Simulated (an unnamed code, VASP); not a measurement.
## Na2S in VASP and in the unnamed code

Contents of INCAR:

```
ALGO = Normal
EDIFF = 1E-6
ENCUT = 520
GGA = PE
ISIF = 2
ISMEAR = -1
LASPH = True
LCHARG = False
LREAL = False
LWAVE = False
NBANDS = 17
NELM = 100
PREC = Accurate
SIGMA = 0.02
```

KPOINTS

```
k-points
0
Gamma
  8 8 8
```

The input POSCAR:

```
Na2S
1.0
    0.0000000000      3.2961277530      3.1977400000
    3.2961277530      0.0000000000      3.1977400000
    3.2961277530      3.2961277530      0.0000000000
Na S
2 1
Direct
    0.2500000000      0.2500000000      0.2500000000
    0.7500000000      0.7500000000      0.7500000000
    0.0000000000      0.0000000000      0.0000000000
```

Input for the unnamed code:

```yaml
crystal:
  lattice:
    - [0.0, 3.296127753, 3.19774]
    - [3.296127753, 0.0, 3.19774]
    - [3.296127753, 3.296127753, 0.0]
  atoms:
    - { symbol: Na, position: [0.25, 0.25, 0.25] }
    - { symbol: Na, position: [0.75, 0.75, 0.75] }
    - { symbol: S, position: [0.0, 0.0, 0.0] }
kpoints:
  mp_grid: { grid: [8, 8, 8] }
scf:
  occupations: { method: fermi_dirac, width: 0.02 }
hamiltonian:
  xc: pbe
  pseudopotentials: { kind: all_electron, lapw: { basis_error: 0.001 } }
output:
  forces: true
  stress: true
  eigenvalues: true
```

Change from the starting cell: z stretched by -2 % at fixed volume.

Alike in both runs: task single point; functional PBE; k mesh 8 × 8 × 8; occupations fermi-dirac, width 0.02 eV; no spin polarisation.

|  | VASP | unnamed code |
| --- | --- | --- |
| version | VASP 6.6.1 | unnamed code |
| potentials or method | VASP PAW PBE potentials, release 64 (Na_pv, S) | all-electron LAPW, scalar-relativistic |
| plane-wave cutoff (eV) | 520 | see its input |

|  | VASP | unnamed code | unnamed code less VASP |
| --- | --- | --- | --- |
| gap on the k mesh at the Fermi level (eV) | 2.47 | 2.47 | +0.002 |
| pressure (GPa) | 0.6 | 0.6 | -0.01 |
| largest component of the traceless stress (GPa) | 0.77 | 0.77 | 0.000 |

The unnamed code ran all-electron here, so the differences hold the error of VASP's frozen core and of both bases.

A k mesh can miss the band edges.

How long it took:

- unnamed code: 9.7 s of wall time on 1 thread of an Intel Xeon at 2.7 GHz, started by `dft run input.yaml --threads 1 --pin off --max-ram 4096MiB --backend cpu --events-out ev --progress --plain --runs-dir out`.

Each run was timed once on a host shared with other jobs, which can slow it. A run may also have computed things that aren't shown. The unnamed code was a development build.
